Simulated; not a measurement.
# Li5NCl2: the band gap up the ladder of functionals

One table from this session's results is given with a row withheld; the runs are named, their logs left out.

The runs shown are made with an electronic-structure code. PAW datasets, plane waves. Calculated at 0 K for a non-magnetic cell.

## The structure to begin with

The cell was relaxed beforehand with r2SCAN.

The symmetry is R-3m (No. 166, trigonal); conventional cell a = 3.623 Å, c = 28.563 Å, 13.53 Å³ an atom. Around Li lie 6 Cl at 2.56 Å; around Li lie 1 N at 1.90 Å and 3 Cl at 2.51 Å; around Li lie 3 N at 2.10 Å and 3 Li at 2.14 Å; around N lie 8 Li at 1.90–2.10 Å; around Cl lie 6 Li at 2.51–2.56 Å.

The structure in full:

```cif
data_structure
_symmetry_space_group_name_H-M 'P 1'
_symmetry_Int_Tables_number 1
_cell_length_a 9.7479
_cell_length_b 9.7479
_cell_length_c 9.7479
_cell_angle_alpha 21.418
_cell_angle_beta 21.418
_cell_angle_gamma 21.418
_cell_volume 108.21
loop_
_atom_site_label
_atom_site_type_symbol
_atom_site_fract_x
_atom_site_fract_y
_atom_site_fract_z
_atom_site_occupancy
Li1 Li 0.50000 0.50000 0.50000 1
Li2 Li 0.93332 0.93332 0.93332 1
Li3 Li 0.06668 0.06668 0.06668 1
Li4 Li 0.67425 0.67425 0.67425 1
Li5 Li 0.32575 0.32575 0.32575 1
N1 N 0.00000 0.00000 0.00000 1
Cl1 Cl 0.21835 0.21835 0.21835 1
Cl2 Cl 0.78165 0.78165 0.78165 1
```

The first run:

input.yaml

```yaml
crystal:
  lattice:
    - [1.8113189879, 1.0457655053, 9.5208547186]
    - [-1.8113189879, 1.0457655053, 9.5208547186]
    - [0.0, -2.0915310105, 9.5208547186]
  atoms:
    - { symbol: Li, position: [0.5, 0.5, 0.5] }
    - { symbol: Li, position: [0.9333201047, 0.9333201047, 0.9333201047] }
    - { symbol: Li, position: [0.0666798953, 0.0666798953, 0.0666798953] }
    - { symbol: Li, position: [0.6742542492, 0.6742542492, 0.6742542492] }
    - { symbol: Li, position: [0.3257457508, 0.3257457508, 0.3257457508] }
    - { symbol: "N", position: [0.0, 0.0, 0.0] }
    - { symbol: Cl, position: [0.2183497682, 0.2183497682, 0.2183497682] }
    - { symbol: Cl, position: [0.7816502318, 0.7816502318, 0.7816502318] }
kpoints:
  mp_grid: { grid: [8, 8, 8] }
  band_path:
    path:
      - [[0.0, 0.0, 0.0], [0.5, 0.5, 0.5], [0.8252901959015, 0.1747098040985, 0.5]]
      - [[0.5, -0.1747098040985, 0.1747098040985], [0.5, 4.015462550178e-16, 3.602511955554e-16], [0.0, 0.0, 0.0], [0.3373549020492, -0.3373549020492, 6.136168840387e-35]]
      - [[0.6626450979508, -2.765556170273e-17, 0.3373549020492], [0.5, -3.642671611668e-16, 0.5], [0.0, 0.0, 0.0]]
    npoints: 10
hamiltonian:
  xc: pbe
scf:
  occupations: { method: fermi_dirac, width: 0.02 }
  n_extra_bands: 6
output:
  forces: true
  stress: true
  eigenvalues: true
```

Run with:

```console
$ dft run input.yaml --threads 4 --pin off --max-ram 5529MiB --backend cpu --events-out ev --progress --plain --runs-dir out
```

Steps of the session up to this table: PBE bands along the symmetry lines; r2SCAN at the same geometry; HSE06 at the same geometry; PBE0.

One table of the session follows, with a row left open; its other results are not shown here.

| level | gap (eV) |
| --- | --- |
| PBE | 2.11 |
| r2SCAN | ? |
| HSE06 | 3.12 |
| PBE0 | 3.82 |

**Question.** Estimate the row for r2SCAN.

**Answer.** gap (eV): 2.55. In the column «gap (eV)» it lies between PBE (2.11) and HSE06 (3.12).

Meshes: PBE 8×8×8, r2SCAN 8×8×8, HSE06 6×6×6, PBE0 6×6×6

Against HSE06, PBE is short by 1.01 eV, at 68 % of it, and r2SCAN 82 %. PBE0 lies 0.70 eV above HSE06, which differs from it by screening the long-range exchange.

Caveats from the session: Warnings in the runs' records: stress exchange threshold loose, stress scf threshold loose.

Wall times with 8 atoms in the input: PBE band structure, 2.1 s; r2SCAN single point, 3.3 s; PBE0 single point, 2.2 min; HSE06 single point, 2.2 min. They ran on 4 threads of Intel Xeon Platinum 8559C (Emerald Rapids). The times give a sense of scale, and aren't a controlled comparison. The hosts were shared, and the program was a development build.
